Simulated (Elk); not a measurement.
Si:

```xyz
2
Lattice="0.0000 2.7219 2.7219 2.7219 0.0000 2.7219 2.7219 2.7219 0.0000" Properties=species:S:1:pos:R:3 pbc="T T T"
Si    2.7219    2.7219    2.7219
Si    4.0828    4.0828    4.0828
```

Base run:

| Item | Value |
| --- | --- |
| Program | Elk 11.2.3 (patched build) |
| Functional | PBE |
| Potentials or basis | APW+lo converged |
| rgkmax | 10 |
| k mesh | 8 × 8 × 8 |
| Occupations | fermi-dirac, width 0.05 eV |
| Spin | no spin polarisation |

Its results: band gap on the k mesh 0.63 eV, indirect (least direct gap 2.56 eV).

Question: The run is repeated on the same cell with these changes: functional from PBE to PBEsol. What comes out?

Answer: Band gap on the k mesh 0.52 eV, indirect (least direct gap 2.52 eV).

A k mesh can miss the band edges.

Not every run made on this cell is shown here.

Cost: of two timed runs behind this (inputs of 2 atoms), the shorter took 29 s of wall time and the longer 97 s, on 4 threads of Intel Xeon 6975P-C (Granite Rapids) or Intel Xeon at 2.5 GHz (Skylake/Cascade Lake). The hosts were shared with other jobs, which can slow a run.
